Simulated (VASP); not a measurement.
The system is Mg3Sb2.

```
Sb Mg
1.0
     4.58200    0.00000    0.00000
    -2.29100    3.96813    0.00000
     0.00000    0.00000    7.24400
Sb Mg
2 3
Direct
  0.66667 0.33333 0.76500
  0.33333 0.66667 0.23500
  0.00000 0.00000 0.00000
  0.66667 0.33333 0.37000
  0.33333 0.66667 0.63000
```

* Program: VASP 6.6.1
* Task: relaxation of cell and atoms
* Functional: PBE
* Potentials or basis: VASP PAW PBE potentials, release 54 (Sb, Mg)
* Cutoff: 580 eV
* k mesh: 7 × 7 × 4
* Occupations: fermi-dirac, width 0.05 eV
* Spin: no spin polarisation

At the start: pressure 1.0 GPa; volume 26.34 Å³/atom.

Q: How do energy, volume and symmetry change on relaxing?

A: Over 6 steps the energy falls by 7.9 meV/atom and the volume is 26.63 Å³/atom (+1.1 %); space group P-3m1 (No. 164, to 0.05 Å).

Step by step:
| step | energy change (eV) | largest force (eV/Å) | pressure (GPa) | volume (Å³) |
| --- | --- | --- | --- | --- |
| 1 | 0.0000 | 0.4975 | 0.96 | 131.71 |
| 2 | -0.0266 | 0.2449 | -0.25 | 134.72 |
| 3 | -0.0275 | 0.1932 | -0.50 | 135.42 |
| 4 | -0.0349 | 0.1240 | -0.24 | 134.32 |
| 5 | -0.0384 | 0.0357 | 0.10 | 132.95 |
| 6 | -0.0396 | 0.0087 | 0.00 | 133.13 |

Final structure:
```
CELL_PARAMETERS angstrom
4.59485 0.00000 0.00000
-2.29742 3.97926 0.00000
0.00000 0.00000 7.28131
ATOMIC_POSITIONS crystal
Sb 0.66667 0.33333 0.77435
Sb 0.33333 0.66667 0.22565
Mg 0.00000 0.00000 0.00000
Mg 0.66667 0.33333 0.36769
Mg 0.33333 0.66667 0.63231
```

Timing: the PBE cell relaxation behind this (5 atoms in its input) took 95 s on one MPI rank of Intel Xeon 6975P-C (Granite Rapids). Launch command: `mpirun -np 1 vasp_std > vasp.out`. The host was shared with other jobs.
